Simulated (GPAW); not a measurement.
The system is MnBr2.

```
Br Mn
1.0
     3.82000    0.00000    0.00000
    -1.91000    3.30822    0.00000
     0.00000    0.00000    6.19000
Br Mn
2 1
Cartesian
  1.9100 1.1027 4.6425
  0.0000 2.2055 1.5475
  0.0000 0.0000 0.0000
```

Base run:

```yaml
Program: GPAW 26.7.0
Functional: PBEsol
Potentials_or_basis: PAW data sets generated in the run's folder for this functional
Cutoff: 600 eV
Basis: pw
k_mesh: 5 × 5 × 3
Occupations: fermi-dirac, width 0.05 eV
Spin: collinear spin, ferromagnetic start
Starting_moments: "[0.0, 0.0, 4.0] μB"
```

Its results: band gap on the k mesh 1.40 eV, indirect (least direct gap 1.46 eV); pressure -1.1 GPa; net moment 5.00 μB per cell; site moments Br +0.10; Mn +4.32 μB; largest force 0.365 eV/Å.

Q: The run is repeated on the same cell with these changes: functional from PBEsol to r2SCAN; potentials or basis from PAW data sets generated in the run's folder for this functional to GPAW PAW data sets (gpaw-data 1.2.1). What comes out?

A: Band gap on the k mesh 2.55 eV, indirect (least direct gap 2.63 eV); pressure 0.9 GPa; net moment 5.00 μB per cell; site moments Br +0.08; Mn +4.42 μB; largest force 0.189 eV/Å.

Caveats: the cell's inner coordinates are idealised or old, which leaves forces on the atoms; this functional lacks dispersion, which binds the layers, so the pressure and a relaxed spacing across them are unreliable (some runs); the PAW data sets were made with another functional, which shifts forces and pressure a little (some runs); the mesh misses the band edges, which the band path finds closer together (some runs).

Not every run made on this cell is shown here.

Wall-clock times with 3 atoms in the input: PBEsol band structure, 2.2 min on one thread of Arm Neoverse V2; r2SCAN band structure, 8.7 min on one thread of Arm Neoverse V1. This isn't a like-for-like benchmark. The hosts were shared with other jobs.
